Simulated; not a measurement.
# A series in temperature on CdF2

Plane-wave density functional theory, PAW datasets, Gaussian smearing 0.05 eV: harmonic lattice thermodynamics at fixed volume from displacements in the supercell given; kB is Boltzmann's constant. The results are calculated, by an electronic-structure code.

Structure of every row (space group Fm-3m, No. 225):
```
CELL_PARAMETERS angstrom
0.00000 2.69190 2.69190
2.69190 0.00000 2.69190
2.69190 2.69190 0.00000
ATOMIC_POSITIONS crystal
Cd 0.00000 0.00000 0.00000
F 0.25000 0.25000 0.25000
F 0.75000 0.75000 0.75000
```

Settings of every row: paw set soft_2; functional PBEsol; spin treatment none; moment partition spheres; spin axis none; wave cutoff 420 eV; SCF start atoms; lower state search light; symmetry use detected; k mesh of unit cell 8x8x8; supercell 2x2x2.

Atom first moment, atom hubbard u: 0 on all atoms.

```
row  temperature (K)  phonon entropy (kB per atom)  phonon heat capacity (kB per atom)  phonon free energy (meV per atom)
  1              200                         2.381                               2.408                              22.45
  2              300                             ?                                   ?                                  ?
  3              400                          4.22                               2.826                             -35.84
  4              500                         4.858                               2.886                             -75.05
  5              600                         5.388                                2.92                            -119.26
  6              700                         5.839                               2.941                            -167.68
  7              800                         6.233                               2.955                            -219.74
  8              900                         6.582                               2.964                            -274.98
  9             1000                         6.894                               2.971                            -333.07
```

Question: what phonon entropy and phonon heat capacity should row 2 give?

Worked fit of phonon entropy. Entropy rises as the heat capacity times the change of ln T, so take t = ln(T / 300 K). The shown rows have t = -0.4055, 0.2877, 0.5108, 0.6931, 0.8473, 0.9808, 1.0986, 1.204. Least squares give phonon entropy = 3.4449 + 2.69127 × t + 0.1495 × t² kB per atom; a straight line predicts inner rows, each left out in turn, worse (root mean square 0.04 against 0.0089 kB per atom). The rows lie off it by 0.003, -0.012, -0.001, 0.006, 0.006, 0.005, 0.000, -0.008 (root mean square 0.0063 kB per atom), a smooth pattern that one more power would take up: the form is only approximate. The slope at t = 0, 2.69 kB per atom, estimates the heat capacity at 300 K. The withheld row has t = 0, so the fit gives 3.4449 + 2.69127 × (0) + 0.1495 × (0)² = 3.445 kB per atom.

The calculation gave 3.423 kB per atom. The fit lies 0.022 kB per atom (0.49 % of the column's range) above it; its largest miss of a shown row is 0.012 kB per atom.

Worked fit of phonon heat capacity. At high temperature a harmonic heat capacity falls short of its limit by a term in 1/T², so take t = (100 K / T)². The shown rows have t = 0.25, 0.0625, 0.04, 0.02778, 0.02041, 0.01562, 0.01235, 0.01. Least squares give phonon heat capacity = 2.9999 − 2.9274 × t + 2.239 × t² kB per atom; a straight line predicts inner rows, each left out in turn, worse (root mean square 0.0088 against 0.00052 kB per atom). All shown rows lie on it to the printed digit. The constant, 2.9999 kB per atom, is to be held against the harmonic limit of 3 k_B an atom. The withheld row has t = 0.11111, so the fit gives 2.9999 − 2.9274 × (0.11111) + 2.239 × (0.11111)² = 2.702 kB per atom.

The calculation gave 2.704 kB per atom. The fit lies 0.002 kB per atom (0.36 % of the column's range) below it; its largest miss of a shown row is 0.000 kB per atom.

The other values of row 2: phonon free energy -2.77 meV per atom.

Time and hardware: the PBEsol phonon run behind this needed 85 s of wall time on 4 threads of Arm Neoverse V2, with a peak memory of 1.7 GiB. Launch command: `dft run input.yaml --threads 4 --pin off --max-ram 7168MiB --backend cpu --events-out ev --progress --plain --runs-dir out`. The host was shared, and the program was a development build.
